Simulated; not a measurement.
BaAg2S2: all-electron results

```
CELL_PARAMETERS angstrom
4.38600 0.00000 0.00000
-2.19300 3.79839 0.00000
0.00000 0.00000 7.19400
ATOMIC_POSITIONS crystal
Ba 0.00000 0.00000 0.00000
Ag 0.33333 0.66667 0.62250
Ag 0.66667 0.33333 0.37750
S 0.33333 0.66667 0.25290
S 0.66667 0.33333 0.74710
```

Atoms are numbered in the order listed.

The cell is COD entry 1509711, as deposited and not checked against the literature; nothing was relaxed.

No spin–orbit coupling, which matters for the heavy atoms here.

All numbers are computed: DFT, PBE, all-electron LAPW, scalar-relativistic; DFT, PBE, PAW with the program's default frozen-core files, scalar-relativistic; DFT, PBE, all-electron PAW with datasets made for the crystal, scalar-relativistic.

For LAPW: a Γ-centred 6×6×3 k mesh, Fermi–Dirac smearing of 0.02 eV, basis error target 1 meV/atom, no spin polarisation. PAW takes a cutoff of 420 eV at this cell. The crystal-made all-electron datasets (AE datasets) take a cutoff of 260 eV at this cell. The runs share mesh, smearing and spin set-up. Values come from LAPW unless marked.

No spin–orbit coupling: at heavy atoms the gradients can be off by tens of per cent for that reason.

```
Pressure at this cell : 0.95 GPa
Volume per atom       : 161.8 bohr³
```

(1) Band gap: what does the calculation give?

(2) Bader charges (from the PAW run): what does the calculation give?

(3) Stress xx, yy, zz (compression positive): what does the calculation give?

(4) Give the computed value. Löwdin charges (with 0.59 e of the cell spilling out of the atomic basis, so their sizes and signs hang on that basis).

(5) Give the computed value. Largest force.

(6) Field gradients Vzz (crystal-made datasets): what does the calculation give?

Results:

(1) 0.97 eV, direct at Γ.

(2) Ba1 +1.38, Ag2 +0.30, S4 -0.99 e.

(3) 0.90, 0.90, 1.06 GPa.

(4) Ba1 1.65, Ag2 0.49, S4 -1.02 e.

(5) 0.0029 Ry/bohr on S4.

(6) Ba1 -1.26 (η = 0.00), Ag2 0.33 (η = 0.00), S4 0.33 (η = 0.00) in 10²¹ V/m².

Cost: 3 timed runs behind this (inputs of 5 atoms) took 13 to 17 s of wall time each, on 2 threads (processor not recorded). The program was a development build.
